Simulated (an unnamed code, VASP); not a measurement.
## Two plane-wave programs on CsI

```
CELL_PARAMETERS angstrom
4.56670 0.00000 0.01142
0.00000 4.56670 0.00000
0.01142 0.00000 4.56670
ATOMIC_POSITIONS crystal
Cs 0.00000 0.00000 0.00000
I 0.50000 0.50000 0.50000
```

Change from the starting cell: strain +0.0050 x Voigt [0, 0, 0, 0, 1, 0], atoms carried along.

Alike in both runs: task single point; functional PBEsol; k mesh 6 × 6 × 6; occupations gaussian, width 0.05 eV; no spin polarisation.

|  | VASP | unnamed code |
| --- | --- | --- |
| version | VASP 6.6.1 | unnamed code |
| potentials or method | VASP PAW PBE potentials, release 64 (Cs_sv, I) | scalar-relativistic, plane waves, PAW |
| plane-wave cutoff (eV) | 520 | 420 |
| valence electrons in the cell | 16 | 26 |

|  | VASP | unnamed code | unnamed code less VASP |
| --- | --- | --- | --- |
| gap on the k mesh at the Fermi level (eV) | 3.70 | 3.72 | +0.013 |
| least direct gap on the mesh (eV) | 3.79 | 3.80 | +0.009 |
| pressure (GPa) | -0.4 | -0.5 | -0.04 |

The functional is the same, so the differences come from potentials, cutoffs and numerics. The two sets of potentials don't hold the same shells in valence.

Caveats: the PAW data sets were made with another functional, which shifts forces and pressure a little (VASP); spin-orbit coupling is left out, which moves the levels of the heavy elements. A k mesh can miss the band edges.
